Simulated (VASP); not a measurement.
# GaSe (P6_3/mmc) in VASP: further runs, part 3 of 3

VASP 6.6.1.

### Step 4. Phonons, PBE

POSCAR reads:

```
GaSe
1.0
    3.7420000000      0.0000000000      0.0000000000
   -1.8710000000      3.2406670610      0.0000000000
    0.0000000000      0.0000000000     15.9190000000
Se Ga
4 4
Direct
    0.6666666667      0.3333333333      0.4000000000
    0.3333333333      0.6666666667      0.9000000000
    0.6666666667      0.3333333333      0.1000000000
    0.3333333333      0.6666666667      0.6000000000
    0.6666666667      0.3333333333      0.8230000000
    0.3333333333      0.6666666667      0.3230000000
    0.6666666667      0.3333333333      0.6770000000
    0.3333333333      0.6666666667      0.1770000000
```

INCAR.step1 reads:

```
SYSTEM = GaSe
PREC     = Accurate       ! precision mode
ENCUT    = 600            ! plane-wave cutoff, eV
EDIFF    = 1E-8           ! SCF threshold, eV
ISMEAR   = 0              ! smearing method
SIGMA    = 0.02           ! smearing width, eV
LREAL    = .False.        ! projectors in reciprocal space
LASPH    = .True.         ! aspherical terms in the spheres
NELM     = 100            ! most SCF steps
ALGO     = Fast           ! electronic algorithm
ISIF     = 3              ! what is computed and relaxed
LWAVE    = .False.        ! write WAVECAR
LCHARG   = .False.        ! write CHGCAR
GGA      = PE             ! functional
IBRION   = 2              ! ionic algorithm
NSW      = 40             ! ionic steps
EDIFFG   = -0.002         ! ionic threshold
KPAR     = 4
```

INCAR.step2 reads:

```
SYSTEM = GaSe
PREC     = Accurate       ! precision mode
ENCUT    = 600            ! plane-wave cutoff, eV
EDIFF    = 1E-8           ! SCF threshold, eV
ISMEAR   = 0              ! smearing method
SIGMA    = 0.02           ! smearing width, eV
LREAL    = .False.        ! projectors in reciprocal space
LASPH    = .True.         ! aspherical terms in the spheres
NELM     = 100            ! most SCF steps
ALGO     = Fast           ! electronic algorithm
ISIF     = 2              ! what is computed and relaxed
LWAVE    = .False.        ! write WAVECAR
LCHARG   = .False.        ! write CHGCAR
GGA      = PE             ! functional
IBRION   = 8              ! ionic algorithm
NSW      = 1              ! ionic steps
LEPSILON = .True.         ! dielectric tensor by DFPT
KPAR     = 4
```

KPOINTS reads:

```
Automatic mesh
0
Gamma
  8 8 2
  0 0 0
```

Potentials or basis: VASP PAW PBE potentials, release 64 (Se, Ga_d).

Run with:

```console
> cat potpaw_PBE.64/Se/POTCAR potpaw_PBE.64/Ga_d/POTCAR > POTCAR
> cp INCAR.step1 INCAR
> mpirun -np 4 vasp_std > vasp.out
> cp CONTCAR POSCAR
> cp INCAR.step2 INCAR
> mpirun -np 4 vasp_std > vasp.out
```

OUTCAR:

```text
SYSTEM = GaSe
   PREC = Accurate
   ENCUT = 600
   EDIFF = 1E-8
   ISMEAR = 0
   LREAL = .False.
   LASPH = .True.
   NELM = 100
   ISIF = 2
   GGA = PE
   IBRION = 8
   NSW = 1
   LEPSILON = .True.

 ion  position               nearest neighbor table
   1  0.667  0.333  0.384-   6 2.50   6 2.50   6 2.50
   2  0.333  0.667  0.884-   5 2.50   5 2.50   5 2.50
   3  0.667  0.333  0.116-   8 2.50   8 2.50   8 2.50
   4  0.333  0.667  0.616-   7 2.50   7 2.50   7 2.50
   5  0.667  0.333  0.818-   7 2.47   2 2.50   2 2.50   2 2.50
   6  0.333  0.667  0.318-   8 2.47   1 2.50   1 2.50   1 2.50
   7  0.667  0.333  0.682-   5 2.47   4 2.50   4 2.50   4 2.50
   8  0.333  0.667  0.182-   6 2.47   3 2.50   3 2.50   3 2.50

  LATTYP: Found a hexagonal cell.
 ALAT       =     3.8177412829
 C/A-ratio  =     4.7237997142

  Lattice vectors:

 A1 = (   3.8177412829,   0.0000000000,   0.0000000000)
 A2 = (  -1.9088706414,   3.3062609361,   0.0000000000)
 A3 = (   0.0000000000,   0.0000000000,  18.0342451809)

Analysis of symmetry for initial positions (statically):
=====================================================================
[... 1326 lines left out ...]
  7X     0.000264    0.000000    0.000000    0.338948    0.000000    0.000000   -0.002626   -0.000000    0.000000    5.016286    0.000000    0.000000    0.028921    0.000000    0.000000   -0.015369   -0.000000    0.000000   -5.352725   -0.000000    0.000000   -0.013699   -0.000000    0.000000
  7Y     0.000000    0.000264   -0.000000    0.000000    0.338948   -0.000000   -0.000000   -0.002626   -0.000000    0.000000    5.016286    0.000000    0.000000    0.028921   -0.000000   -0.000000   -0.015369   -0.000000   -0.000000   -5.352725   -0.000000   -0.000000   -0.013699   -0.000000
  7Z     0.000000   -0.000000   -0.058330    0.000000    0.000000    0.111656    0.000000    0.000000   -0.102159    0.000000   -0.000000    7.266503    0.000000    0.000000    5.941907   -0.000000    0.000000    0.030368    0.000000    0.000000  -13.295949    0.000000   -0.000000    0.106005
  8X     0.338948    0.000000   -0.000000    0.000264    0.000000   -0.000000    5.016286    0.000000    0.000000   -0.002626   -0.000000   -0.000000   -0.015369   -0.000000   -0.000000    0.028921    0.000000   -0.000000   -0.013699   -0.000000   -0.000000   -5.352725   -0.000000   -0.000000
  8Y     0.000000    0.338948    0.000000    0.000000    0.000264    0.000000    0.000000    5.016286   -0.000000   -0.000000   -0.002626    0.000000   -0.000000   -0.015369    0.000000    0.000000    0.028921    0.000000   -0.000000   -0.013699    0.000000   -0.000000   -5.352725    0.000000
  8Z    -0.000000    0.000000    0.111656    0.000000    0.000000   -0.058330    0.000000    0.000000    7.266503   -0.000000   -0.000000   -0.102159    0.000000   -0.000000    0.030368   -0.000000    0.000000    5.941907    0.000000    0.000000    0.106005    0.000000   -0.000000  -13.295949

 Eigenvectors and eigenvalues of the dynamical matrix
 ----------------------------------------------------

   1 f  =    8.826718 THz    55.459907 2PiTHz  294.427632 cm-1    36.504357 meV
             X         Y         Z           dx          dy          dz
      1.908871  1.102087  6.917401    -0.000000    0.000000    0.198531
     -0.000000  2.204174 15.934524    -0.000000    0.000000   -0.198531
      1.908871  1.102087  2.099721    -0.000000    0.000000   -0.198531
     -0.000000  2.204174 11.116844    -0.000000    0.000000    0.198531
      1.908871  1.102087 14.760601     0.000000   -0.000000    0.458896
     -0.000000  2.204174  5.743478     0.000000   -0.000000   -0.458896
      1.908871  1.102087 12.290767     0.000000   -0.000000   -0.458896
     -0.000000  2.204174  3.273645     0.000000    0.000000    0.458896
[... 243 lines left out ...]
  24 f/i=    0.305557 THz     1.919869 2PiTHz   10.192270 cm-1     1.263680 meV
             X         Y         Z           dx          dy          dz
      1.908871  1.102087  6.917401     0.001092   -0.363219   -0.000000
     -0.000000  2.204174 15.934524    -0.001092    0.363219   -0.000000
      1.908871  1.102087  2.099721     0.001092   -0.363219   -0.000000
     -0.000000  2.204174 11.116844    -0.001092    0.363219   -0.000000
      1.908871  1.102087 14.760601    -0.001033    0.343613   -0.000000
     -0.000000  2.204174  5.743478     0.001033   -0.343613   -0.000000
      1.908871  1.102087 12.290767    -0.001033    0.343613   -0.000000
     -0.000000  2.204174  3.273645     0.001033   -0.343613   -0.000000

--------------------------------------------------------------------------------------------------------

 MACROSCOPIC STATIC DIELECTRIC TENSOR IONIC CONTRIBUTION
 ------------------------------------------------------
           3.171050     0.000000     0.000000
           0.000000     3.171050    -0.000000
           0.000000    -0.000000     0.163907
 ------------------------------------------------------

 ELASTIC MODULI CONTR FROM IONIC RELAXATION (kBar)
 Direction    XX          YY          ZZ          XY          YZ          ZX
 --------------------------------------------------------------------------------
 XX        -204.2240   -100.6212   -195.5645     -0.0000     -0.0000     -0.0000
 YY        -100.6212   -204.2240   -195.5645     -0.0000      0.0000      0.0000
 ZZ        -195.5645   -195.5645   -826.1160     -0.0000      0.0000      0.0000
 XY          -0.0000     -0.0000     -0.0000    -51.8014      0.0000      0.0000
 YZ           0.0000      0.0000      0.0000      0.0000   -292.3255      0.0000
 ZX          -0.0000      0.0000      0.0000      0.0000      0.0000   -375.8752
 --------------------------------------------------------------------------------

 PIEZOELECTRIC TENSOR IONIC CONTR  for field in x, y, z        (C/m^2)
          XX          YY          ZZ          XY          YZ          ZX
  --------------------------------------------------------------------------------
  x     0.00000    -0.00000    -0.00000     0.00000     0.00000     0.00000
  y    -0.00000    -0.00000     0.00000     0.00000     0.00000     0.00000
  z     0.00000     0.00000    -0.00000     0.00000    -0.00000    -0.00000
```

OUTCAR.step1:

```text
SYSTEM = GaSe
   PREC = Accurate
   ENCUT = 600
   EDIFF = 1E-8
   ISMEAR = 0
   LREAL = .False.
   LASPH = .True.
   NELM = 100
   ISIF = 3
   GGA = PE
   IBRION = 2
   NSW = 40
   EDIFFG = -0.002
[... 434 lines left out ...]
 cond. band min:       3.0447277924   @ k =   0.0000   0.0000   0.0000
 fundamental gap:      1.2981222351
 Fermi energy:         1.8323841424

 k-point     1 :       0.0000    0.0000    0.0000
  band No.  band energies     occupation
      1     -12.8961      2.00000
      2     -12.8961      2.00000
      3     -12.7850      2.00000
      4     -12.7850      2.00000
      5     -12.7850      2.00000
      6     -12.7850      2.00000
[... 984 lines left out ...]
  FREE ENERGIE OF THE ION-ELECTRON SYSTEM (eV)
  ---------------------------------------------------
  free  energy   TOTEN  =       -30.3606417182 eV

  energy  without entropy=      -30.3606417182  energy(sigma->0) =      -30.36064172

 reached required accuracy - stopping structural energy minimisation
```

It took 74 min on 4 MPI ranks of Intel Xeon Platinum 8488C (Sapphire Rapids), shared host; peak memory 1.8 GiB.

Results:

```yaml
Relaxed_volume: 28.45 Å³/atom
Relaxed_cell: a = 3.818 Å, b = 3.818 Å, c = 18.034 Å, α = 90.00°, β = 90.00°, γ = 120.00°
Space_group_after_relaxing_to_0.05_Å: P6_3/mmc (No. 194)
Electronic_dielectric_tensor_diagonal: 7.67, 7.67, 4.26
Born_charges_mean_of_the_diagonal: Se -1.75; Ga +1.75 e
Highest_phonon_frequency_at_Γ_LO-TO_splitting_left_out: 294 cm⁻¹
```

Step by step:
```csv
step,energy change (eV),largest force (eV/Å),pressure (GPa),volume (Å³)
1,0.0000,1.2283,3.10,193.04
2,-0.2230,0.2375,-0.15,206.35
3,-0.2305,0.2085,0.28,204.06
4,-0.2449,0.1804,0.03,205.79
5,-0.2505,0.1483,-0.26,207.84
6,-0.2561,0.1017,0.17,207.25
7,-0.2562,0.1192,0.25,207.15
8,-0.2629,0.1051,0.22,207.99
9,-0.2791,0.0615,0.15,210.49
10,-0.2973,0.0462,0.10,215.46
11,-0.2980,0.2579,0.21,225.24
12,-0.3022,0.1663,0.17,221.12
13,-0.3065,0.0842,0.04,224.71
14,-0.3068,0.0322,0.07,223.93
15,-0.3081,0.0196,-0.09,225.45
16,-0.3081,0.0197,-0.09,225.43
17,-0.3082,0.0136,0.06,224.98
18,-0.3083,0.0074,0.00,225.17
19,-0.3083,0.0027,0.01,225.15
20,-0.3083,0.0072,0.02,225.11
21,-0.3083,0.0089,0.02,225.19
22,-0.3083,0.0107,0.01,225.28
23,-0.3083,0.0142,-0.01,225.45
24,-0.3084,0.0132,-0.01,225.50
25,-0.3084,0.0116,0.00,225.57
26,-0.3085,0.0092,0.00,225.72
27,-0.3085,0.0177,0.00,226.02
28,-0.3086,0.0347,0.02,226.63
29,-0.3086,0.0323,0.02,226.70
30,-0.3087,0.0248,0.00,226.94
31,-0.3087,0.0101,-0.01,227.41
32,-0.3087,0.0045,-0.02,227.58
33,-0.3087,0.0066,-0.02,227.54
34,-0.3087,0.0043,-0.01,227.54
35,-0.3088,0.0021,0.00,227.54
36,-0.3088,0.0071,0.02,227.54
37,-0.3088,0.0053,0.01,227.54
38,-0.3088,0.0028,0.01,227.59
39,-0.3088,0.0030,0.00,227.68
40,-0.3088,0.0019,0.00,227.64
```

Final structure:
```
Se Ga
1.0
     3.81774    0.00000    0.00000
    -1.90887    3.30626    0.00000
     0.00000    0.00000   18.03425
Se Ga
4 4
Direct
  0.66667 0.33333 0.38357
  0.33333 0.66667 0.88357
  0.66667 0.33333 0.11643
  0.33333 0.66667 0.61643
  0.66667 0.33333 0.81848
  0.33333 0.66667 0.31848
  0.66667 0.33333 0.68152
  0.33333 0.66667 0.18152
```

Phonon frequencies in cm⁻¹ (negative: imaginary):
| q point | frequencies |
| --- | --- |
| (0.000, 0.000, 0.000) | -10 -10 0 0 0 11 53 53 53 53 121 121 193 193 193 193 198 198 199 199 230 235 293 294 |

Electronic dielectric tensor:
```
7.67 0.00 0.00
0.00 7.67 0.00
0.00 0.00 4.26
```

Born effective charge tensors (e):
atom 1, Se
```
-2.31  0.00  0.00
 0.00 -2.31  0.00
 0.00  0.00 -0.61
```
atom 2, Se
```
-2.31  0.00  0.00
 0.00 -2.31  0.00
 0.00  0.00 -0.61
```
atom 3, Se
```
-2.31  0.00  0.00
 0.00 -2.31  0.00
 0.00  0.00 -0.61
```
atom 4, Se
```
-2.31  0.00  0.00
 0.00 -2.31  0.00
 0.00  0.00 -0.61
```
atom 5, Ga
```
2.31 0.00 0.00
0.00 2.31 0.00
0.00 0.00 0.61
```
atom 6, Ga
```
2.31 0.00 0.00
0.00 2.31 0.00
0.00 0.00 0.61
```
atom 7, Ga
```
2.31 0.00 0.00
0.00 2.31 0.00
0.00 0.00 0.61
```
atom 8, Ga
```
2.31 0.00 0.00
0.00 2.31 0.00
0.00 0.00 0.61
```

Caveat: some modes are imaginary; the volume moved by over 15 % at a fixed basis, so the end points are rough; this functional lacks dispersion, which binds the layers, so the pressure and a relaxed spacing across them are unreliable, and here the layers came unbound.

### Step 5. The reference run

An earlier run on the cell as given: functional PBE; potentials or basis VASP PAW PBE potentials, release 64 (Se, Ga_d); cutoff 520 eV; k mesh 8 × 8 × 2; occupations fermi-dirac, width 0.05 eV; no spin polarisation.

- Pressure: 3.1 GPa
- Largest force: 1.227 eV/Å
- Band gap on the k mesh: 1.20 eV, direct

### Step 6. The runs side by side

```csv
task,level,cell,k mesh,cutoff (eV),smearing,ladder,by perturbation theory,gap on the mesh (eV),pressure (GPa),largest force (eV/Å)
band structure,BLYP,as given,6 × 6 × 2,520,fermi-dirac 0.05 eV,-,-,1.17,6.6,1.21
dielectric tensor,PBE,as given,8 × 8 × 2,520,gaussian 0.02 eV,gaps,-,1.20,-,-
phonons,PBE,relaxed,8 × 8 × 2,600,gaussian 0.02 eV,gaps,yes,-,-,-
single point,PBE,as given,8 × 8 × 2,520,fermi-dirac 0.05 eV,-,-,1.20,3.1,1.23
```

Alike in all rows: potentials or basis VASP PAW PBE potentials, release 64 (Se, Ga_d); no spin polarisation.

On the cell as given the gap runs from 1.17 eV (BLYP) to 1.20 eV (PBE); the meshes differ, which moves gaps too.

Caveats: this functional lacks dispersion, which binds the layers, so the pressure and a relaxed spacing across them are unreliable (some runs); the PAW data sets were made with another functional, which shifts forces and pressure a little (some runs); some modes are imaginary (some runs); the volume moved by over 15 % at a fixed basis, so the end points are rough (some runs); this functional lacks dispersion, which binds the layers, so the pressure and a relaxed spacing across them are unreliable, and here the layers came unbound (some runs); forces of over 1 eV/Å show positions far from the minimum, so gaps and moduli don't describe the material at rest (some runs).

Absolute energies hang on the potentials; compare differences alone.
